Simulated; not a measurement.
# CSO: the effect of functional

CSO:

```xyz
3
Lattice="3.2940 1.9018 2.0235 -3.2940 1.9018 2.0235 0.0000 -3.8036 2.0235" Properties=species:S:1:pos:R:3 pbc="T T T"
S     0.0000    0.0000    3.2842
O     0.0000    0.0000    6.0189
C     0.0000    0.0000    4.8425
```

The cell comes from a database or a generator and needn't be the stable form of this composition.

Alike in all runs:

| Item | Value |
| --- | --- |
| Program | unnamed code |
| Task | band structure |
| Potentials or basis | all-electron LAPW, scalar-relativistic |
| Basis error allowed | 0.002 eV/atom |
| k mesh | 7 × 7 × 7 |
| Occupations | fermi-dirac, width 0.05 eV |
| Spin | no spin polarisation |

```tsv
functional	cutoff	gap on the mesh (eV)	pressure (GPa)	largest force (eV/Å)
PBEsol	788 eV (chosen from the basis error)	4.91	-0.7	0.99
LDA	791 eV (chosen from the basis error)	?	?	?
r2SCAN	787 eV (chosen from the basis error)	5.37	-1.8	1.62
```

Question: What does the run with functional LDA give?

Answer: gap on the mesh 4.78 eV; pressure -2.3 GPa; largest force 1.36 eV/Å.

Caveats: forces of over 1 eV/Å show positions far from the minimum, so gaps and moduli don't describe the material at rest (some runs).

A k mesh can miss the band edges.

Wall times with 3 atoms in the input: LDA band structure, 77 s; PBEsol band structure, 77 s; r2SCAN band structure, 2 min. They ran on 2 threads of Intel Xeon Platinum 8375C (Ice Lake). This isn't a like-for-like benchmark. The hosts were shared, and the program was a development build.
